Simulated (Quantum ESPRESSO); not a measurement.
The system is VClO.

```
CELL_PARAMETERS angstrom
3.30000 0.00000 0.00000
0.00000 3.78000 0.00000
0.00000 0.00000 7.91000
ATOMIC_POSITIONS crystal
V 0.50000 0.00000 0.88520
V 0.00000 0.50000 0.11480
Cl 0.00000 0.00000 0.67210
Cl 0.50000 0.50000 0.32790
O 0.00000 0.00000 0.04580
O 0.50000 0.50000 0.95420
```

Base run:

```yaml
Program: Quantum ESPRESSO 7.5
Functional: PBEsol
Potentials_or_basis: GBRV 1.5 PBEsol
Cutoff: 612 eV
Density_cutoff: 4898 eV
k_mesh: 8 × 7 × 4
Occupations: fermi-dirac, width 0.05 eV
Spin: collinear spin, ferromagnetic start
Starting_moments: "[2.0, 2.0, 0.0, 0.0, 0.0, 0.0] μB"
```

Its results: band gap on the k mesh none (metal or under the smearing width); pressure -2.8 GPa; net moment 4.00 μB per cell; site moments V +1.51; Cl -0.01; O -0.03 μB; largest force 0.285 eV/Å.

Q: The run is repeated on the same cell with these changes: functional from PBEsol to LDA; potentials or basis from GBRV 1.5 PBEsol to GBRV 1.5 LDA. What comes out?

A: Band gap on the k mesh none (metal or under the smearing width); pressure -6.6 GPa; net moment 4.00 μB per cell; site moments V +1.49; Cl -0.00; O -0.01 μB; largest force 0.494 eV/Å.

Caveats: semilocal functionals often make such compounds metallic where correlation or magnetic order opens a gap, which also shifts bond lengths.

Not every run made on this cell is shown here.

Wall times with 6 atoms in the input: PBEsol band structure, 3 min on 2 MPI ranks of Intel Xeon 6975P-C (Granite Rapids); LDA band structure, 4.5 min on 2 MPI ranks of Arm Neoverse V2. The times give a sense of scale, and aren't a controlled comparison. The hosts were shared, so the times are rough.
